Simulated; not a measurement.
TlCl:

```
Tl Cl
1.0
     0.00000    3.21955    3.21955
     3.21955    0.00000    3.21955
     3.21955    3.21955    0.00000
Tl Cl
1 1
Cartesian
  0.0000 0.0000 0.0000
  3.2196 3.2196 3.2196
```

The cell comes from a database or a generator and needn't be the stable form of this composition.

Program: an electronic-structure code. Alike in all runs: task single point; level HSE06 form with a typed share of exact exchange; potentials or basis built-in PAW; no spin polarisation; cell as given; k mesh 4 × 4 × 4; cutoff (eV) 420; smearing fermi-dirac 0.05 eV; the mesh is coarse, so values aren't converged.

Problem. Order these runs on this cell by their band gap on the k mesh, lowest first.
A. share of exact exchange 0.5
B. share of exact exchange 0.3
C. share of exact exchange 0.15
D. share of exact exchange 0.05
E. share of exact exchange 0.2

Solution. D (2.57 eV), C (2.88 eV), E (3.03 eV), B (3.35 eV), A (3.99 eV).

Caveats: all runs use coarse meshes; spin-orbit coupling is left out, which as a rule narrows the gap of such compounds by several tenths of an eV.

A k mesh can miss the band edges.

Timing: 5 timed runs behind this (inputs of 2 atoms) needed 6.3 to 11 s of wall time each (median 9.2 s), on 2 threads of Arm Neoverse V2 or Intel Xeon 6975P-C (Granite Rapids). The hosts were shared, so the times are rough. The program was a development build.
